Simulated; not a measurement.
Runs of the program on ZrNi. Symmetry: Cmcm, No. 63, orthorhombic system. The conventional cell has a = 3.268 Å, b = 9.937 Å, c = 4.101 Å, α = 90.00°, β = 90.00°, γ = 90.00°. Zr (site symmetry m2m) is surrounded by 7 Ni at 2.68 to 2.77 Å. Ni (site symmetry m2m) has 2 Ni at 2.62 Å and 7 Zr at 2.68 to 2.77 Å as nearest neighbours.

```tsv
task	level	cell	gap on the mesh (eV)	pressure (GPa)	moment (μB)	relaxed volume (Å³/atom)
relaxation of cell and atoms	PBEsol	relaxed	none	0.0	0.00	16.16
relaxation of cell and atoms	PBEsol+D4	relaxed	none	0.0	0.00	15.99
relaxation of cell and atoms	PBEsol+D3(BJ)+ATM	relaxed	none	0.0	0.00	15.71
single point	PBEsol	as given	none	(a)	0.00	-
```

Alike in all rows: potentials or basis built-in PAW; spin collinear, ferromagnetic start; k mesh 9 × 9 × 7; cutoff (eV) 420; smearing fermi-dirac 0.05 eV.

**Question.** Estimate the missing entries.

**Answer.** (a) -4.5.

Caveats: the PAW data sets come from PBE, with cores solved anew for the run's functional, which leaves a small shift of forces and pressure; the plane-wave basis is chosen anew once the cell has moved, so the energies of steps on either side of that aren't comparable (some runs); pairwise dispersion overbinds metals, which lowers pressure and volume (some runs).

A k mesh can miss the band edges, and the runs leave out spin-orbit coupling on Zr.

A gap of «none» marks a metal or a gap under the smearing width.

Not every run made on this cell is shown here.

Run times: 4 timed runs behind this (inputs of 4 atoms) took 23 s to 3.8 min of wall time each, on 1 to 2 threads of Arm Neoverse V2 or Intel Xeon at 2.3 GHz. Among them: PBEsol single point, 23 s on 2 threads; PBEsol+D4 cell relaxation, 3.5 min on one thread; PBEsol cell relaxation, 3.6 min on one thread. Each time covers all that its run computed. The hosts were shared, and the program was a development build.
